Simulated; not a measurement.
The system is AgI.

```
I Ag
1.0
     0.00000    3.23650    3.23650
     3.23650    0.00000    3.23650
     3.23650    3.23650    0.00000
I Ag
1 1
Direct
  0.75000 0.75000 0.75000
  0.00000 0.00000 0.00000
```

Measurements of this composition are mostly on another form, of space group No. 229.

| Item | Value |
| --- | --- |
| Program | unnamed code |
| Task | relaxation of cell and atoms |
| Functional | PBEsol |
| Dispersion | D4 |
| Potentials or basis | built-in PAW |
| Cutoff | 420 eV (not typed: the program's choice for these potentials) |
| k mesh | 7 × 7 × 7 |
| Occupations | fermi-dirac, width 0.05 eV |
| Spin | no spin polarisation |

At the start: volume 33.90 Å³/atom.

Question: Where does the relaxation end?

Answer: It ends after 4 steps and the volume is 32.63 Å³/atom (-3.7 %); space group F-43m (No. 216, to 0.05 Å).

The path:
| step | energy change (eV) | largest force (eV/Å) | volume (Å³) |
| --- | --- | --- | --- |
| 1 | 0.0000 | 0.0000 | 67.80 |
| 2 | -0.0111 | 0.0000 | 64.66 |
| 3 | -0.0116 | 0.0000 | 65.27 |
| 4 | -0.0111 | 0.0000 | 65.27 |

Final structure:
```
I Ag
1.0
     0.00000    3.19561    3.19561
     3.19561    0.00000    3.19561
     3.19561    3.19561    0.00000
I Ag
1 1
Direct
  0.75000 0.75000 0.75000
  0.00000 0.00000 0.00000
```

Caveat: the plane-wave basis is chosen anew once the cell has moved, so the energies of steps on either side of that aren't comparable; the PAW data sets come from PBE, with cores solved anew for the run's functional, which leaves a small shift of forces and pressure.

Time and hardware: the PBEsol+D4 cell relaxation behind this (2 atoms in its input) took 7.7 s (wall time) on 2 threads of Arm Neoverse V2, with a peak memory of 0.36 GiB. Command: `dft run input.yaml --threads 2 --pin off --max-ram 5632MiB --backend cpu --events-out ev --progress --plain --runs-dir out`. The host was shared, and the program was a development build.
